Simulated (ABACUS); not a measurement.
# SiO2 under changes of volume

One of the cells (15.074 Å³/atom); the others are scaled copies at fixed shape and fractional positions:

```
Si O
1.0
     8.27706    0.00000    0.00000
     0.00000    4.40434    2.48102
     0.00000   -4.40434    2.48102
Si O
4 8
Cartesian
  0.5187 1.4465 2.4589
  4.6573 -1.4465 2.4589
  3.6198 1.4465 2.4589
  7.7583 -1.4465 2.4589
  7.9185 1.9088 3.7283
  4.1385 0.0000 1.9679
  0.3586 -1.9088 3.7283
  6.2078 -1.3758 2.8908
  3.7800 -1.9088 3.7283
  2.0693 1.3758 2.8908
  4.4971 1.9088 3.7283
  0.0000 0.0000 1.9679
```

The cell comes from a database or a generator and needn't be the stable form of this composition.

* Program: ABACUS 3.10.1
* Functional: PBE
* Potentials or basis: PseudoDojo NC SR 0.4.1 PBE standard
* Cutoff: 1361 eV
* Density cutoff: 5442 eV
* Basis: DZP LCAO (the cutoffs set its grid)
* k mesh: 4 × 6 × 6
* Occupations: fermi-dirac, width 0.05 eV
* Spin: no spin polarisation

| volume (Å³/atom) | energy over the lowest point (meV/atom) | pressure (GPa) | gap on the mesh (eV) | largest force (eV/Å) |
| --- | --- | --- | --- | --- |
| 14.170 | ? | ? | ? | ? |
| 14.471 | 59.86 | 15.4 | 6.98 | 1.200 |
| 14.773 | 34.79 | 11.3 | 6.86 | 0.940 |
| 15.074 | 16.92 | 7.7 | 6.73 | 0.699 |
| 15.376 | 5.56 | 4.4 | 6.58 | 0.482 |
| 15.677 | 0.10 | 1.4 | 6.42 | 0.288 |
| 15.979 | 0.00 | -1.3 | 6.25 | 0.110 |

Task: What does the run at 14.170 Å³/atom give?

Result: Energy over the lowest point 92.85 meV/atom; pressure 19.8 GPa; gap on the mesh 7.09 eV; largest force 1.483 eV/Å.

Worked out: A Birch-Murnaghan fit of order 3 (a polynomial in V^(-2/3)) to the other rows has its minimum at 15.83 Å³/atom with B0 = V·E''(V) = 142 GPa and B' = 4.0 at fixed shape and positions, which overstates the stiffness. It gives 92.76 meV/atom at 14.170 Å³/atom, against the run's 92.85, and -dE/dV = 19.8 GPa, against 19.8. A parabola through the other rows of the gap, of slope -4.48 eV per unit of ln V (its deformation potential) there, extrapolates to 7.08 eV, against the run's 7.09.

Energies are extrapolated to zero smearing.

Caveats: the atomic orbitals were generated for these runs and aren't a published set; the basis of atomic orbitals isn't converged, which shifts pressures, moduli and gaps; forces of over 1 eV/Å show positions far from the minimum, so gaps and moduli don't describe the material at rest (some runs).

A mesh can miss the band edges.

Time and hardware: 7 timed runs behind this (PBE equation of state; inputs of 12 atoms) took 13 to 19 s of wall time each (median 18 s), on 4 MPI ranks of Intel Xeon 6975P-C (Granite Rapids). Launch command: `OMP_NUM_THREADS=1 mpirun -np 4 abacus > log`. The hosts were shared with other jobs, which can slow a run.
